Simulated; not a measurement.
Runs of the program on NaMgF3. Symmetry: Pm-3m, No. 221, cubic system. The conventional cell has a = 3.951 Å, b = 3.951 Å, c = 3.951 Å, α = 90.00°, β = 90.00°, γ = 90.00°. Mg (site symmetry m-3m) is surrounded by 6 F at 1.98 Å. Na (site symmetry m-3m) has 12 F at 2.79 Å as nearest neighbours. Around F (site symmetry 4/mmm) lie 2 Mg at 1.98 Å. The cell comes from a database or a generator and needn't be the stable form of this composition.

```tsv
task	level	cell	cutoff (eV)	points for each segment of the path	gap on the mesh (eV)	pressure (GPa)	relaxed volume (Å³/atom)
relaxation of cell and atoms	PBEsol	relaxed	420	-	6.03	0.0	(a)
band structure	PBEsol	as given	420	14	5.88	(c)	-
band structure	PBE	as given	420	14	5.97	0.2	-
relaxation of cell and atoms	LDA	relaxed	420	-	6.10	0.0	11.24
band structure	r2SCAN	as given	500	14	6.86	-3.5	-
band structure	LDA	as given	420	14	(b)	-6.5	-
```

Alike in all rows: potentials or basis built-in PAW; no spin polarisation; k mesh 7 × 7 × 7; smearing fermi-dirac 0.05 eV.

Q: Fill in the values left out.

A: (a) 11.93; (b) 5.67; (c) -2.3.

Caveats: the PAW data sets come from PBE, with cores solved anew for the run's functional, which leaves a small shift of forces and pressure (some runs); odd divisions of the mesh miss points on the zone boundary, where band edges often lie, so the gap on the mesh can be too wide (some runs); the plane-wave basis is chosen anew once the cell has moved, so the energies of steps on either side of that aren't comparable (some runs).

A k mesh can miss the band edges.

Wall times with 5 atoms in the input: PBE band structure, 3 s; PBEsol band structure, 4 s; LDA band structure, 5.2 s; PBEsol cell relaxation, 6 s; LDA cell relaxation, 7.1 s; r2SCAN band structure, 8.9 s. They ran on 2 threads of AMD EPYC 7R43 (Zen 3). Each time covers all that its run computed. The hosts were shared, so the times are rough. The program was a development build.
